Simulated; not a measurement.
# TaS2 (P-3m1): notebook, part 2 of 2

The steps go on from the part before.

### 3 Projected density of states, r2SCAN (cell strained at random at fixed volume)

Contents of run.py:

```python
import json

import ase.io
import numpy as np

import dft as az

atoms = ase.io.read("TaS2.cif")
atoms.info.pop("occupancy", None)

calculation = (
    az.Crystal.from_ase(atoms)
    .calculation()
    .kpoints(7, 7, 4)
    .functional("r2scan")
    .pseudopotentials(kind="paw", partial_waves="polarizable")
    .scf(extra_bands=7)
    .occupations(method="cold", width=0.01)
    .density_of_states(energy_step=0.05, projected=True, nscf_kmesh=(11, 11, 6))
    .forces()
    .stress()
    .band_table(publish=True)
)
outcome = calculation.run(threads=2, events_out="events.jsonl")

report = outcome.report
for line in open("events.jsonl"):
    event = json.loads(line)
    if event["event"] == "scf_iter":
        d = event["data"]
        print(f"SCF {d['iter']:3d}  HF = {d['harris_foulkes_ev']:.6f} eV  dr2 = {d['dr2_ev']:.2e} eV")
    elif event["event"] in ("relax_step", "md_step"):
        d = event["data"]
        print(f"{event['event']} {d['step']:3d}  E = {d['lagrangian_ev']:.6f} eV")
np.set_printoptions(precision=5, suppress=True, linewidth=110)
print("converged:", report["converged"], "after", report["n_iterations"], "iterations")
print(f"free energy {report['free_energy_ev']:.6f} eV, Fermi level {report['fermi_energy_ev']:.4f} eV")
for key in ("band_edges_ev", "magnetization_mub", "site_moments_mub", "site_moments_nc_mub", "forces_ev_ang",
                "stress_gpa"):
    if report.get(key) is not None:
        print(key, np.array(report[key]), sep="\n")
```

Contents of TaS2.cif:

```cif
data_TaS2
_cell_length_a 3.29465272
_cell_length_b 3.35855831
_cell_length_c 5.91273750
_cell_angle_alpha 90.67248689
_cell_angle_beta 89.41916246
_cell_angle_gamma 119.47544108
_space_group_name_H-M_alt 'P1'
_space_group_name_Hall 'P 1'
_space_group_IT_number 1
loop_
_space_group_symop_operation_xyz
'x,y,z'
loop_
_atom_site_label
_atom_site_type_symbol
_atom_site_symmetry_multiplicity
_atom_site_Wyckoff_symbol
_atom_site_fract_x
_atom_site_fract_y
_atom_site_fract_z
_atom_site_occupancy
Ta1 Ta 1 a 0.0000000000 0.0000000000 0.0000000000 1
S1 S 1 a 0.6666666667 0.3333333333 0.7500000000 1
S2 S 1 a 0.3333333333 0.6666666667 0.2500000000 1
```

Potentials or basis: built-in PAW polarizable.

Run with:

```console
$ python run.py
```

The log of the run:

```text
DeckWarning: basis.ecutwfc = 500 eV, auto-derived from the records' recommended cutoffs: set by Ta (their level for a meta-GGA)
PlacementWarning: RAYON_NUM_THREADS=2 ignored (pool sized by the plan → 2); use plan(threads=…)
SCF   1  HF = -11759.328814 eV  dr2 = 1.82e-02 eV
SCF   2  HF = -11759.373255 eV  dr2 = 5.85e-03 eV
SCF   3  HF = -11759.372609 eV  dr2 = 1.67e-03 eV
SCF   4  HF = -11759.372484 eV  dr2 = 7.53e-05 eV
SCF   5  HF = -11759.372508 eV  dr2 = 1.63e-05 eV
SCF   6  HF = -11759.372508 eV  dr2 = 6.10e-07 eV
SCF   7  HF = -11759.372508 eV  dr2 = 6.84e-08 eV
converged: True after 7 iterations
free energy -11759.372508 eV, Fermi level 10.6726 eV
magnetization_mub
0.0
forces_ev_ang
[[ 0.       0.       0.     ]
 [ 0.15466  0.10476 -0.90129]
 [-0.15466 -0.10476  0.90129]]
stress_gpa
[[ 8.67934  0.85956 -1.38246]
 [ 0.85956  6.13792 -0.90893]
 [-1.38246 -0.90893  8.43841]]
```

dos.tsv:

```text
# E-E_F[eV]	g_bin_mean(E)[states/eV]	N(E)
# format = dft-dos/2
# fermi_ev = 10.679560
# fermi_mp_grid = 11 11 6
# fermi_mp_shift = 0 0 0
# nscf_kmesh_grid = 11 11 6
# nscf_kmesh_shift = 0 0 0
# tetrahedron_fermi_ev = 10.703514
# g_bin_mean(E): the states in a bin one row spacing wide, centred on E, divided by that spacing. States that the method places at a single energy (under output.dos.method: tetrahedron, those of a tetrahedron whose four corners have one energy) are counted whole in the row whose bin holds that energy (on the edge of two bins, in the lower row). The sum of g_bin_mean over a run of rows, times the row spacing, is the number of states from half a spacing under the first of them to half a spacing over the last (a plain sum, not the trapezoid rule).
-71.253366	0.000000e0	0.000000e0
-71.203366	0.000000e0	0.000000e0
-71.153366	0.000000e0	0.000000e0
-71.103366	0.000000e0	0.000000e0
-71.053366	0.000000e0	0.000000e0
-71.003366	0.000000e0	0.000000e0
[... 1638 lines left out ...]
10.946634	0.000000e0	4.000000e1
10.996634	0.000000e0	4.000000e1
```

engine_input.yaml:

```text
crystal:
  lattice:
    - [3.29465272, 0.0, 0.0]
    - [-1.6525801305505414, 2.92384897588429, 0.0]
    - [0.05993951228942112, -0.04583634555787685, 5.912256001578303]
  atoms:
    - { symbol: Ta, position: [0.0, 0.0, 0.0] }
    - { symbol: S, position: [0.6666666667, 0.3333333333, 0.7500000000000001] }
    - { symbol: S, position: [0.33333333330000003, 0.6666666667000001, 0.25] }
kpoints:
  mp_grid:
    grid: [7, 7, 4]
hamiltonian:
  xc: r2scan
  pseudopotentials:
    kind: paw
    partial_waves: polarizable
scf:
  n_extra_bands: 7
  occupations:
    method: cold
    width: 0.01
output:
  dos:
    de: 0.05
    projected: true
    nscf_kmesh:
      grid: [11, 11, 6]
  forces: true
  stress: true
  eigenvalues: true
```

It took 40 s on 2 threads of Arm Neoverse N1, shared host; peak memory 0.74 GiB.

What came out:

```yaml
Free_energy: -11759.3725 eV
Pressure: 7.8 GPa
Largest_force: 0.920 eV/Å
Band_gap_on_the_k_mesh: none (metal or under the smearing width)
Density_of_states_at_the_Fermi_level: 1.81 states/eV per cell
```

Forces in eV/Å, atoms in the order of the input:
```
Ta   0.000  0.000  0.000
S    0.155  0.105 -0.901
S   -0.155 -0.105  0.901
```

Stress tensor (GPa, compression positive):
```
 8.68  0.86 -1.38
 0.86  6.14 -0.91
-1.38 -0.91  8.44
```

Levels at points of the mesh, in eV from the Fermi level:
| k point | band 11 | band 12 | band 13 | band 14 | band 15 | band 16 |
| --- | --- | --- | --- | --- | --- | --- |
| (0.00, 0.00, 0.00) | -1.06 | -0.87 | -0.10 | 0.18 | 0.25 | 4.11 |
| (0.00, 0.00, -0.50) | -1.20 | -0.99 | -0.12 | 0.16 | 1.28 | 4.51 |

States per cell in windows of 1 eV (zero at the Fermi level; states under -8 eV left out):
```csv
from (eV),total,S 3p,Ta 5d,Ta 6s,S 3s,Ta 5p
-8.0,0.26,0.15,0.07,0.03,0.01,0.00
-7.0,1.60,1.00,0.41,0.10,0.06,0.01
-6.0,2.25,1.54,0.53,0.05,0.07,0.02
-5.0,3.56,2.26,1.09,0.03,0.11,0.02
-4.0,1.93,1.48,0.32,0.02,0.07,0.01
-3.0,2.02,1.69,0.24,0.01,0.04,0.02
-2.0,0.41,0.33,0.07,0.00,0.00,0.00
-1.0,0.88,0.25,0.58,0.01,0.02,0.00
0.0,1.31,0.33,0.92,0.01,0.01,0.00
1.0,1.48,0.42,0.99,0.01,0.01,0.00
2.0,1.93,0.29,1.52,0.06,0.01,0.00
3.0,1.20,0.31,0.71,0.03,0.04,0.00
4.0,2.02,0.69,0.93,0.03,0.07,0.00
5.0,1.20,0.27,0.40,0.06,0.07,0.00
6.0,1.31,0.15,0.14,0.17,0.06,0.00
7.0,1.99,0.22,0.14,0.35,0.11,0.00
```

Caveat: the PAW data sets were made with another functional, which shifts forces and pressure a little. Spin-orbit coupling is left out, which matters for the levels of Ta.
